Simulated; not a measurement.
# FeI2 (P-3m1): notebook

One crystal, FeI2, is run at these levels: PBE+D4, PBE; tasks: relaxation of cell and atoms.

Everything below comes from runs of the program. Logs are shortened: lines on timing, memory, paths and dates and some standing lists are left out, and cuts for length are marked.

**1. Starting point**

Symmetry: P-3m1, No. 164, trigonal system. The conventional cell has a = 4.040 Å, b = 4.040 Å, c = 6.750 Å, α = 90.00°, β = 90.00°, γ = 120.00°. Around I (site symmetry 3m) lie 3 Fe at 2.88 Å. Fe (site symmetry -3m) has 6 I at 2.88 Å as nearest neighbours.

**2. Relaxation of cell and atoms, PBE+D4, collinear spin, ferromagnetic start**

Contents of input.yaml:

```yaml
crystal:
  lattice:
    - [4.04, 0.0, 0.0]
    - [-2.02, 3.4987426313, 0.0]
    - [0.0, 0.0, 6.75]
  atoms:
    - { symbol: I, position: [0.6666666667, 0.3333333333, 0.75] }
    - { symbol: I, position: [0.3333333333, 0.6666666667, 0.25] }
    - { symbol: Fe, position: [0.0, 0.0, 0.0], spin: 3.0 }
hamiltonian:
  xc: pbe
  pseudopotentials: { kind: paw }
  dispersion: d4
magnetization:
  spin_polarized: true
kpoints:
  mp_grid: { grid: [8, 8, 4] }
scf:
  occupations: { method: fermi_dirac, width: 0.05 }
output:
  forces: true
  stress: true
  eigenvalues: true
relax:
  f_tol: 0.01
  max_steps: 40
  cell: { stress_tol: 0.05 }
```

Potentials or basis: built-in PAW.

The run is started by

```sh
> dft run input.yaml --threads 2 --pin off --max-ram 5632MiB --backend cpu --events-out ev --progress --plain --runs-dir out
```

The log of the run:

```text
Warning: RAYON_NUM_THREADS=2 ignored (pool sized by the plan → 2); use --threads N
Engine: dft, aarch64-unknown-linux-gnu
Pseudopotentials: kind: paw
Pseudopotential: I, paw, valence charge 17, recommended cutoff 420 eV (normal), I.paw
Pseudopotential: Fe, paw, valence charge 16, recommended cutoff 420 eV (normal), Fe.paw
Functional definition: PBE
  parameter kappa = 0.804
  parameter beta = 0.06672455060314922
  exchange = pbe_x(kappa = kappa, mu = beta*pi^2/3)
  correlation = pbe_c(beta = beta)
Crystal: 3 atoms, lattice volume = 95.411 Å³
Basis set: ecut = 420 eV, 1883 PW (Γ), exchange–correlation on 60×60×96 points (8 copies of the dense FFT grid, shifted against one another)
Bands: 32, of which v1, the nominal top of the filled ones, is band 25 counted from 1 (24 counted from 0)
Symmetry: 12 space group operations
Space group: P-3m1 (ITA 164), of the structure as read, at distance tolerance 4.6e-5 Å
Magnetic group: BNS 164.85 (UNI 1315), of the structure as read, at distance tolerance 4.6e-5 Å
k-points: 35 of 256
Non-local potential: I, projectors of the file, l = 0: 2, l = 1: 2, l = 2: 2, l = 3: 2
Non-local potential: Fe, projectors of the file, l = 0: 3, l = 1: 2, l = 2: 3, l = 3: 1
PAW form: soft (Blöchl's): semilocal exchange-correlation on the pseudo side does not see the compensation charge
PAW one-centre angular grid: I, 590 points (default); XC on 64 Gauss nodes
PAW one-centre angular grid: Fe, 590 points (default); XC on 64 Gauss nodes
Initial density: superposition of atomic densities (chi_scale 0.1, normalization cell, long waves kept (reshape's long-wave potential 0.11 eV rms))
Starting moments: Σ|m| = 3 μB on 1 of 3 sites
Initial wavefunctions: pseudopotential atomic-orbital guess
Functional: x = pbe(κ = 0.804, μ = 0.2195149727645171), c = pbe(β = 0.06672455060314922)
SCF iter   1: F=—  HF=-19507.575983 eV  |F-HF|=—  |Δ(HF+E_count)|=         —  Δρ=5.44e-2 (↑5.44e-2 ↓4.13e-2)  dr2=1.42e1  dr2_m=9.52e-2  M=3.286 μB ∫|m|=3.289 μB  β_m=0.30  ethr=3.10e-3  ⟨swp⟩=7.5  Hψ=9829  notcnv=0
Mixer restart at iter 1: flushing history
preconditioner: auto → Kerker (q_TF=auto, 2.450 Å⁻¹)  [metal: Δε(μ)=0.010 eV  Ē_g=8.317 eV  σ=0.050 eV  W_gap=0.05  n_scr=22 (ndim 8)  ℏωp=17.8 eV  f_vac=0.065  D(μ)=8.53/eV (n_scr^D=98)]
spin=Collinear: Kerker preconditioning applied to the charge; magnetization (m = ρ↑ − ρ↓) channel mixes plain (no charge-response kernel on spin).
SCF iter   2: F=—  HF=-19507.798138 eV  |F-HF|=—  |Δ(HF+E_count)|=   2.22e-1  Δρ=2.40e-2 (↑2.40e-2 ↓1.69e-2)  dr2=3.57e0  dr2_m=1.41e-1  M=3.592 μB ∫|m|=3.596 μB  β_m=0.37  ethr=3.10e-3  ⟨swp⟩=3.3  Hψ=5650  notcnv=0  defer=72
SCF iter   3: F=—  HF=-19507.681869 eV  |F-HF|=—  |Δ(HF+E_count)|=   1.16e-1  Δρ=1.47e-2 (↑1.41e-2 ↓1.47e-2)  dr2=1.17e0  dr2_m=1.14e-1  M=3.821 μB ∫|m|=3.828 μB  β_m=0.59  ethr=3.10e-3  ⟨swp⟩=2.9  Hψ=3296  notcnv=0  defer=74
SCF iter   4: F=—  HF=-19507.539633 eV  |F-HF|=—  |Δ(HF+E_count)|=   1.42e-1  Δρ=1.14e-2 (↑3.79e-3 ↓1.14e-2)  dr2=2.29e-1  dr2_m=1.50e-2  M=4.000 μB ∫|m|=4.020 μB  β_m=0.79  ethr=2.34e-3  ⟨swp⟩=3.2  Hψ=3600  notcnv=0  defer=74
SCF iter   5: F=—  HF=-19507.630109 eV  |F-HF|=—  |Δ(HF+E_count)|=         —  Δρ=5.14e-3 (↑3.13e-3 ↓5.14e-3)  dr2=2.89e-2  dr2_m=1.27e-2  M=4.000 μB ∫|m|=4.020 μB  β_m=0.79  ethr=4.57e-4  ⟨swp⟩=3.0  Hψ=3794  notcnv=0  defer=72
Mixer restart at iter 5: flushing history
SCF iter   6: F=—  HF=-19507.631211 eV  |F-HF|=—  |Δ(HF+E_count)|=   1.10e-3  Δρ=2.56e-3 (↑2.56e-3 ↓1.33e-3)  dr2=1.24e-2  dr2_m=1.37e-3  M=4.000 μB ∫|m|=4.020 μB  β_m=0.90  ethr=5.78e-5  ⟨swp⟩=2.0  Hψ=3267  notcnv=0  defer=72
SCF iter   7: F=—  HF=-19507.632282 eV  |F-HF|=—  |Δ(HF+E_count)|=   1.07e-3  Δρ=1.41e-3 (↑1.41e-3 ↓1.39e-3)  dr2=8.38e-3  dr2_m=4.28e-5  M=4.000 μB ∫|m|=4.021 μB  β_m=0.78  ethr=2.48e-5  ⟨swp⟩=2.0  Hψ=4458  notcnv=0  defer=72
SCF iter   8: F=—  HF=-19507.630895 eV  |F-HF|=—  |Δ(HF+E_count)|=   1.39e-3  Δρ=7.24e-4 (↑3.87e-4 ↓7.24e-4)  dr2=3.55e-3  dr2_m=4.76e-5  M=4.000 μB ∫|m|=4.020 μB  β_m=0.89  ethr=1.68e-5  ⟨swp⟩=2.0  Hψ=4622  notcnv=0  defer=72
SCF iter   9: F=—  HF=-19507.631109 eV  |F-HF|=—  |Δ(HF+E_count)|=   2.15e-4  Δρ=2.15e-4 (↑1.76e-4 ↓2.15e-4)  dr2=6.47e-4  dr2_m=6.70e-6  M=4.000 μB ∫|m|=4.020 μB  β_m=0.93  ethr=7.11e-6  ⟨swp⟩=2.0  Hψ=2872  notcnv=0  defer=72
[... 83 lines left out ...]
SCF iter   5: F=—  HF=-19507.717812 eV  |F-HF|=—  |Δ(HF+E_count)|=   7.63e-7  Δρ=6.65e-6 (↑5.10e-6 ↓6.65e-6)  dr2=2.89e-8  dr2_m=2.42e-8  M=4.000 μB ∫|m|=4.019 μB  β_m=0.82  ethr=2.04e-10  ⟨swp⟩=2.4  Hψ=4074  notcnv=0
SCF iter   6: F=—  HF=-19507.717813 eV  |F-HF|=—  |Δ(HF+E_count)|=   1.57e-7  Δρ=3.41e-6 (↑3.41e-6 ↓2.24e-6)  dr2=2.49e-8  dr2_m=3.65e-10  M=4.000 μB ∫|m|=4.019 μB  β_m=0.68  ethr=5.77e-11  ⟨swp⟩=2.9  Hψ=4557  notcnv=0
SCF iter   7: F=—  HF=-19507.717813 eV  |F-HF|=—  |Δ(HF+E_count)|=   6.14e-9  Δρ=8.29e-7 (↑8.29e-7 ↓6.28e-7)  dr2=3.06e-9  dr2_m=1.35e-10  M=4.000 μB ∫|m|=4.019 μB  β_m=0.60  ethr=4.98e-11  ⟨swp⟩=2.0  Hψ=4051  notcnv=0
SCF iter   8: F=—  HF=-19507.717813 eV  |F-HF|=—  |Δ(HF+E_count)|=   2.55e-9  Δρ=2.14e-7 (↑8.31e-8 ↓2.14e-7)  dr2=9.46e-11  dr2_m=1.18e-11  M=4.000 μB ∫|m|=4.019 μB  β_m=0.72  ethr=6.12e-12  ⟨swp⟩=2.4  Hψ=3362  notcnv=0
SCF iter   9: F=—  HF=-19507.717813 eV  |F-HF|=—  |Δ(HF+E_count)|=  1.82e-10  Δρ=4.05e-8 (↑1.69e-8 ↓4.05e-8)  dr2=6.20e-13  dr2_m=4.84e-13  M=4.000 μB ∫|m|=4.019 μB  β_m=0.79  ethr=1.00e-12  ⟨swp⟩=2.0  Hψ=2792  notcnv=0
SCF iter  10: F=-19507.717813 eV  HF=-19507.717813 eV  |F-HF|=0.00e0  |Δ(HF+E_count)|=  7.28e-12  Δρ=2.30e-8 (↑5.38e-9 ↓2.30e-8)  dr2=7.08e-13  dr2_m=1.16e-13  M=4.000 μB ∫|m|=4.019 μB  ethr=1.00e-12  ⟨swp⟩=5.1  Hψ=10345  notcnv=0
SCF 6 converged in 10 iterations: F = -19507.717813 eV  dr2 = 7.08e-13
relax step   6: F+E_penalty+E_count = -19507.71781257 eV  Δ(F+E_penalty+E_count) = +1.156e-3 eV  max|allowed force component| = 2.313e-3 eV/Å  Δτ_max = 0.0000 Å  P = +0.017 GPa  Ω = 89.499 Å³  stress off target by 4.41e-2 GPa  SCF on the basis re-selected at this cell (its energy is not comparable with the rows above)  (10 SCF iters)
basis re-selected at this cell: Δ(F+E_penalty+E_count) = +1.156e-3 eV, ΔP = +0.008 GPa vs the last step (what re-selecting the basis moved, of the pressure what is left beyond the Pulay correction that the steps carried, after the strain that the cell walked since its last selection, with what the two solves' SCF thresholds leave and, on support functions, any second-order correction that the steps lacked; it is no measure of the basis error at this ecutwfc). The dense FFT grid was sized anew with the basis: this SCF ran on 27×27×45 points, the steps before it on 30×30×48, so part of this shift can come from that change (see relax.cell in the input reference). This SCF's stress stands 4.41e-2 GPa from its target on what of the cell is left free (relax.cell.stress_tol is 5.00e-2 GPa) and its largest allowed force component is 2.31e-3 eV/Å (relax.f_tol is 1.00e-2 eV/Å): within both
SCF converged after 10 iterations
Magnetization: 3.9995 μB (26.9998 up, 23.0002 down)
Absolute magnetization: 4.0197 μB (∫|ρ↑−ρ↓|, with the PAW one-centre terms)
Spin contamination: 0.0200 ħ² per cell (⟨S²⟩ above its minimum at these occupations)
Per-site moments (μB) at R_I (Å): [(0.16761812199965237, 1.1515262443622307), (0.1676181219996522, 1.1515262443622305), (3.4137739088200694, 1.1515262443622305)]
Free energy (F): -19507.717813 eV
Harris-Foulkes:  -19507.717813 eV  (|F-HF|=0.00e0)
Internal energy: -19507.696086 eV  (E = F + TS)
E sigma→0 (E₀):  -19507.706949 eV
Entropy (-TS):   -0.021727 eV (-7.242 meV/atom)
Fermi energy:    8.528662 eV
--- Per-component energies (eV) ---
  E_band       = -1077.845045
  E_kinetic    = 720.179236
  E_local      = -7311.089760  (includes V_loc(G=0)·N_el)
  E_nonlocal   = 48.538059
  E_hartree    = 3504.347482
  E_xc         = -370.376609
  E_vxc        = -404.136443  (∫ρ·V_xc dr)
  E_paw        = -11004.250875  (= ΣΔE_a)
  E_vpaw       = -1140.031867  (= ΣTr[D̂ρ^β])
  E_aug_tail   = 0.000810  (compensation charges beyond the density's cutoff)
  E_ewald      = -5093.850899
  E_disp       = -1.193531  (pairwise vdW)
  E_smearing   = -0.021727  (= −TS)
  E_closure    = 0.000000  (closes the sum)
  Σ components = -19507.717813   (vs F -19507.717813, Δ=0.00e0)
--- Forces (eV/Å), atoms counted from 1 ---
  atom   1  I      0.00000000     0.00000000    -0.00231267
  atom   2  I      0.00000000    -0.00000000     0.00231267
  atom   3  Fe     0.00000000     0.00000000     0.00000000
  max |Σ_I F_I| component: 4.34e-19 eV/Å
--- Stress (GPa, compression-positive) ---
        0.002798       0.000000      -0.000000
       -0.000000       0.002798       0.000000
       -0.000000       0.000000       0.044075
  P = ⅓ Tr σ = 0.0166 GPa (0.166 kbar)
--- Band table (eV; the first three rows and the last of 70) ---
  k-point 0 ↑: bands = ["-80.8265", "-46.9396", "-46.8574", "-46.8574", "-36.6731", "-36.6731", "-36.6730", "-36.6730", "-36.6633", "-36.6633", "-36.6620", "-36.6620", "-36.6586", "-36.6580", "-5.4303", "-4.4768", "2.8405", "4.4098", "4.4098", "5.4560", "5.5467", "5.5467", "7.2620", "7.3789", "7.3789", "8.1477", "8.1477", "11.6200", "12.4752", "14.5836", "14.5836", "15.9783"]
  k-point 1 ↑: bands = ["-80.8265", "-46.9396", "-46.8574", "-46.8574", "-36.6731", "-36.6731", "-36.6730", "-36.6730", "-36.6631", "-36.6631", "-36.6621", "-36.6621", "-36.6585", "-36.6581", "-5.3466", "-4.6019", "3.2029", "4.4165", "4.4165", "5.4520", "5.5463", "5.5463", "6.5096", "7.3075", "7.3075", "8.2287", "8.2287", "12.3136", "12.5777", "14.4715", "14.4715", "15.8492"]
  k-point 2 ↑: bands = ["-80.8265", "-46.9396", "-46.8574", "-46.8574", "-36.6731", "-36.6731", "-36.6731", "-36.6731", "-36.6630", "-36.6630", "-36.6623", "-36.6623", "-36.6584", "-36.6582", "-5.2238", "-4.7648", "3.7299", "4.4232", "4.4232", "5.4146", "5.5459", "5.5459", "5.7220", "7.2462", "7.2462", "8.2999", "8.2999", "12.6642", "12.9585", "14.3691", "14.3691", "15.9889"]
  k-point 34 ↓: bands = ["-77.0129", "-43.1560", "-43.1557", "-43.1499", "-36.6355", "-36.6353", "-36.6348", "-36.6348", "-36.6285", "-36.6281", "-36.6281", "-36.6276", "-36.6227", "-36.6227", "-4.0526", "-4.0241", "3.6021", "4.0159", "4.4913", "5.0221", "6.1257", "6.1613", "8.5706", "8.6826", "8.8763", "9.7564", "10.0184", "12.9142", "13.4686", "13.9566", "15.1798", "15.9939"]
--- Relaxed structure (5 steps of the walk, 5 accepted, 1 SCFs on fresh bases) ---
  F+E_penalty+E_count = -19507.71781257 eV   max|allowed force component| = 2.313e-3 eV/Å   (the final SCF, on the basis selected at the relaxed cell)
  cell:  # Å, volume = 89.4992 Å³
    - [3.9417286663334137, -3.632577247474931e-33, -5.820103950848912e-18]
    - [-1.9708643331667068, 3.413637159870092, 2.9100519754244294e-18]
    - [-9.724183581229994e-18, -5.083023082202928e-32, 6.651427988596102]
  atoms:
    - { symbol: I, position: [0.6666666666666665, 0.33333333333333326, 0.7569339156610709] }
    - { symbol: I, position: [0.33333333333333326, 0.6666666666666665, 0.2430660843389289] }
    - { symbol: Fe, position: [-3.3351708578869948e-34, -8.86857782813188e-35, -7.418412301374843e-68] }
```

Wall time 48 s (2 threads of Arm Neoverse V1, shared host); peak memory 0.5 GiB.

What came out:

```yaml
Free_energy: -19507.7178 eV
Relaxed_volume: 29.83 Å³/atom
Relaxed_cell: a = 3.942 Å, b = 3.942 Å, c = 6.651 Å, α = 90.00°, β = 90.00°, γ = 120.00°
Space_group_after_relaxing_to_0.05_Å: P-3m1 (No. 164)
Energy_gained_by_relaxing: 28.9 meV/atom
Ionic_steps: 6
Pressure_after_relaxing: 0.0 GPa
Band_gap_on_the_k_mesh: none (metal or under the smearing width)
Net_moment: 4.00 μB per cell
Absolute_moment: 4.02 μB per cell
Site_moments: I +0.17; Fe +3.41 μB
```

Forces in eV/Å, atoms in the order of the input:
```
I    0.000  0.000 -0.002
I    0.000  0.000  0.002
Fe   0.000  0.000  0.000
```

The path:
| step | energy change (eV) | largest force (eV/Å) | volume (Å³) |
| --- | --- | --- | --- |
| 1 | 0.0000 | 0.5812 | 95.41 |
| 2 | -0.0295 | 0.5783 | 93.42 |
| 3 | -0.0862 | 0.0410 | 90.48 |
| 4 | -0.0876 | 0.0098 | 89.55 |
| 5 | -0.0877 | 0.0022 | 89.50 |
| 6 | -0.0866 | 0.0023 | 89.50 |

Final structure:
```cif
data_structure
_symmetry_space_group_name_H-M 'P 1'
_symmetry_Int_Tables_number 1
_cell_length_a 3.9417
_cell_length_b 3.9417
_cell_length_c 6.6514
_cell_angle_alpha 90.000
_cell_angle_beta 90.000
_cell_angle_gamma 120.000
_cell_volume 89.50
loop_
_atom_site_label
_atom_site_type_symbol
_atom_site_fract_x
_atom_site_fract_y
_atom_site_fract_z
_atom_site_occupancy
I1 I 0.66667 0.33333 0.75693 1
I2 I 0.33333 0.66667 0.24307 1
Fe1 Fe 0.00000 0.00000 0.00000 1
```

Caveat: the plane-wave basis is chosen anew once the cell has moved, so the energies of steps on either side of that aren't comparable; semilocal functionals often make such compounds metallic where correlation or magnetic order opens a gap, which also shifts bond lengths. Spin-orbit coupling is left out, which matters for the levels of I.

**3. Relaxation of cell and atoms, PBE, collinear spin, ferromagnetic start**

input.yaml: that of step 2 with these lines changed.

```diff
@@ -12,3 +12,2 @@
   pseudopotentials: { kind: paw }
-  dispersion: d4
 magnetization:
```

Potentials or basis: built-in PAW.

The run is started by

```sh
> dft run input.yaml --threads 2 --pin off --max-ram 5632MiB --backend cpu --events-out ev --progress --plain --runs-dir out
```

Run time: 49 s. Hardware: 2 threads of Intel Xeon 6975P-C (Granite Rapids), shared host; peak memory 0.57 GiB.

It converged, with:

```
Free energy                            : -19506.5955 eV
Relaxed volume                         : 36.31 Å³/atom
Relaxed cell                           : a = 4.026 Å, b = 4.026 Å, c = 7.762 Å, α = 90.00°, β = 90.00°, γ = 120.00°
Space group after relaxing (to 0.05 Å) : P-3m1 (No. 164)
Energy gained by relaxing              : 29.4 meV/atom
Ionic steps                            : 12
Pressure after relaxing                : 0.0 GPa
Largest force after relaxing           : 0.006 eV/Å
Band gap on the k mesh                 : none (metal or under the smearing width)
Net moment                             : 4.00 μB per cell
Absolute moment                        : 4.02 μB per cell
Site moments                           : I +0.16; Fe +3.44 μB
```

Forces on the atoms (eV/Å):
```
I    0.000  0.000 -0.006
I    0.000  0.000  0.006
Fe   0.000  0.000  0.000
```

Step by step:
| step | energy change (eV) | largest force (eV/Å) | volume (Å³) |
| --- | --- | --- | --- |
| 1 | 0.0000 | 0.5818 | 95.41 |
| 2 | -0.0388 | 0.4051 | 98.82 |
| 3 | -0.0727 | 0.0168 | 99.09 |
| 4 | -0.0783 | 0.0355 | 100.02 |
| 5 | -0.0833 | 0.0046 | 102.37 |
| 6 | -0.0835 | 0.0003 | 103.64 |
| 7 | -0.0864 | 0.0007 | 103.64 |
| 8 | -0.0870 | 0.0024 | 104.63 |
| 9 | -0.0875 | 0.0052 | 107.28 |
| 10 | -0.0874 | 0.0062 | 108.49 |
| 11 | -0.0873 | 0.0061 | 108.94 |
| 12 | -0.0881 | 0.0059 | 108.94 |

Final structure:
```yaml
crystal:
  lattice:
    - [4.02555, 0.00000, 0.00000]
    - [-2.01278, 3.48623, 0.00000]
    - [0.00000, 0.00000, 7.76222]
  atoms:
    - { symbol: I, position: [0.66667, 0.33333, 0.79267] }
    - { symbol: I, position: [0.33333, 0.66667, 0.20733] }
    - { symbol: Fe, position: [0.00000, 0.00000, 0.00000] }
```

Levels at points of the mesh, in eV from the Fermi level:
Spin up:
| k point | band 24 | band 25 | band 26 | band 27 | band 28 | band 29 | band 30 | band 31 |
| --- | --- | --- | --- | --- | --- | --- | --- | --- |
| (0.00, 0.00, 0.00) | -1.25 | -1.25 | -0.41 | -0.41 | 2.78 | 3.93 | 5.85 | 5.85 |
| (0.00, 0.00, -0.50) | -1.27 | -1.27 | -0.39 | -0.39 | 3.71 | 3.95 | 5.68 | 5.81 |
| (0.00, -0.50, 0.00) | -2.73 | -2.59 | -0.94 | -0.60 | 2.51 | 4.36 | 5.27 | 6.32 |
| (0.00, -0.50, -0.50) | -2.74 | -2.57 | -0.89 | -0.64 | 2.39 | 4.31 | 5.04 | 5.38 |
Spin down:
```csv
k point,band 19,band 20,band 21,band 22,band 23,band 24,band 25,band 26,band 27,band 28
"(0.00, 0.00, 0.00)",-2.33,-1.63,-1.07,-1.07,-0.29,-0.29,0.30,1.52,1.52,3.17
"(0.00, 0.00, -0.50)",-2.32,-2.22,-1.08,-1.08,-0.29,-0.29,0.34,1.54,1.54,4.16
"(0.00, -0.50, 0.00)",-2.77,-2.54,-2.42,-2.41,-0.34,0.17,0.47,1.33,1.39,3.26
"(0.00, -0.50, -0.50)",-2.55,-2.55,-2.45,-2.38,-0.36,0.17,0.47,1.30,1.47,3.06
```

Caveat: the plane-wave basis is chosen anew once the cell has moved, so the energies of steps on either side of that aren't comparable; this functional lacks dispersion, which binds the layers, so the pressure and a relaxed spacing across them are unreliable; the volume moved by +14 % from the deposited cell, more than functionals usually miss; semilocal functionals often make such compounds metallic where correlation or magnetic order opens a gap, which also shifts bond lengths.
